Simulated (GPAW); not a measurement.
Runs of GPAW 26.7.0 on Mo2C. It takes space group P-3m1 (No. 164, trigonal). The conventional cell has a = 3.056 Å, b = 3.056 Å, c = 4.639 Å, α = 90.00°, β = 90.00°, γ = 120.00°. Mo (site symmetry 3m) has 3 C at 2.11 Å as nearest neighbours. C (site symmetry -3m) is surrounded by 6 Mo at 2.11 Å. The cell comes from a database or a generator and needn't be the stable form of this composition.

```csv
task,level,potentials or basis,U,k mesh,band path,band points,pressure (GPa),largest force (eV/Å)
band structure,PBEsol+U,"PAW data sets generated in the run's folder for this functional, pw",Mo d U = 6 eV,7 × 7 × 4,"GMKGALHA,LM,KH",60,-0.1,(a)
band structure,PBEsol+U,"PAW data sets generated in the run's folder for this functional, pw",Mo d U = 1 eV,7 × 7 × 4,"GMKGALHA,LM,KH",60,-6.0,0.05
band structure,PBEsol,"PAW data sets generated in the run's folder for this functional, pw",-,8 × 8 × 5,"GMKGALHA,LM,KH",100,-6.3,0.18
band structure,PBEsol+U,"PAW data sets generated in the run's folder for this functional, pw",Mo d U = 8 eV,7 × 7 × 4,"GMKGALHA,LM,KH",60,(b),(c)
```

Alike in all rows: no spin polarisation; cell as given; cutoff (eV) 800; smearing fermi-dirac 0.05 eV.

**Question.** Fill in the values left out.

**Answer.** (a) 0.09; (b) 24.1; (c) 0.73.

Caveats: U without spin polarisation on a metal has little footing (some runs); the U is typed as a test and isn't derived for this compound (some runs).

Not every run made on this cell is shown here.

Wall time of the runs with 3 atoms in the input: PBEsol+U band structure (3 runs), 62 s to 1.8 min each on one thread of Arm Neoverse V1; PBEsol band structure, 79 s on one thread of Arm Neoverse V2. Each time covers all that its run computed. The hosts were shared with other jobs.
